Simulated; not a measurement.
## SnS2: stiffness from a series of strains

```yaml
crystal:
  lattice:
    - [3.59830, 0.00000, 0.00000]
    - [-1.79915, 3.11622, 0.00000]
    - [0.00000, 0.00000, 5.49400]
  atoms:
    - { symbol: Sn, position: [0.00000, 0.00000, 0.00000] }
    - { symbol: S, position: [0.66667, 0.33333, 0.26390] }
    - { symbol: S, position: [0.33333, 0.66667, 0.73610] }
```

Atom numbers follow the list: Sn1, S2, S3.

The geometry is COD entry 7038081, unchecked; take it as a test cell.

No spin–orbit coupling, which matters for the heavy atoms here.

These are results of DFT, PBE, all-electron LAPW, scalar-relativistic, not measurements.

The runs use a Γ-centred 10×10×6 k mesh, Fermi–Dirac smearing of 0.01 eV, basis error target 1 meV/atom, no spin polarisation.

The strain is applied along the Cartesian axes of the cell as listed (the other components stay zero). Fractional coordinates are held (clamped ions).

σ is the change of stress from the unstrained cell, whose pressure is 9.20 GPa (positive in compression); in σ tension is positive, so slopes are stress–strain coefficients at that pressure.

Only quantities that a quadratic follows smoothly over the whole series are listed; rougher ones are left out.

```csv
εzz,σzz (GPa),σxx (GPa)
-0.0300,-4.99,-2.97
-0.0100,-1.63,-0.92
0.0000,0.00,0.00
0.0100,1.59,0.86
0.0200,3.14,1.65
0.0300,4.65,2.39
```

Task: Fit the series and read off the stiffness at zero strain.

Result: Least-squares fits y = p0 + p1 x + p2 x² to the rows give σzz (GPa): p1 = 161, p2 = -190; σxx (GPa): p1 = 89.2, p2 = -320. So C33 = 161 GPa and C13 = 89 GPa, for these axes.

Task: One run, at εzz = -0.0200, is withheld. Predict its row.

Result: The fits give -3.29, -1.91; the run gave -3.29, -1.91.

Time and hardware: 7 timed runs behind this (inputs of 3 atoms) took 24 to 45 s of wall time each (median 32 s), on one thread of Arm Neoverse V1 or Intel Xeon Platinum 8488C (Sapphire Rapids), where recorded. Launch command of the longest: `dft run input.yaml --threads 1 --pin off --max-ram 3072MiB --backend cpu --events-out ev --progress --plain --runs-dir out`. Some hosts were shared, and the program was a development build.
